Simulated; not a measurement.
# TaF3 under changes of volume

One of the cells (14.843 Å³/atom); the others are scaled copies at fixed shape and fractional positions:

```
CELL_PARAMETERS angstrom
3.90120 0.00000 0.00000
0.00000 3.90120 0.00000
0.00000 0.00000 3.90120
ATOMIC_POSITIONS crystal
Ta 0.00000 0.00000 0.00000
F 0.00000 0.00000 0.50000
F 0.00000 0.50000 0.00000
F 0.50000 0.00000 0.00000
```

```yaml
Program: an electronic-structure code
Functional: PBEsol
Potentials_or_basis: all-electron LAPW, scalar-relativistic
Cutoff: 505 eV (chosen from the basis error)
Basis_error_allowed: 0.001 eV/atom
k_mesh: 7 × 7 × 7
Occupations: fermi-dirac, width 0.05 eV
Spin: no spin polarisation
```

```tsv
volume (Å³/atom)	energy over the lowest point (meV/atom)	pressure (GPa)
13.953	233.90	34.3
14.250	175.18	29.3
14.547	125.20	24.7
14.843	83.35	20.5
15.140	?	?
15.437	21.46	13.2
15.734	0.00	10.1
```

Task: What does the run at 15.140 Å³/atom give?

Result: Energy over the lowest point 49.00 meV/atom; pressure 16.7 GPa.

Worked out: A Birch-Murnaghan fit of order 3 (a polynomial in V^(-2/3)) to the other rows has no minimum within the range. It gives 49.00 meV/atom at 15.140 Å³/atom, against the run's 49.00, and -dE/dV = 16.7 GPa, against 16.7.

Energies are extrapolated to zero smearing.

Time and hardware: 7 timed runs behind this (PBEsol single point; inputs of 4 atoms) took 15 to 16 s of wall time each (median 16 s), on 2 threads of Arm Neoverse V2. Launch command: `dft run input.yaml --threads 2 --pin off --max-ram 8192MiB --backend cpu --events-out ev --progress --plain --runs-dir out`. The hosts were shared, so the times are rough. The program was a development build.
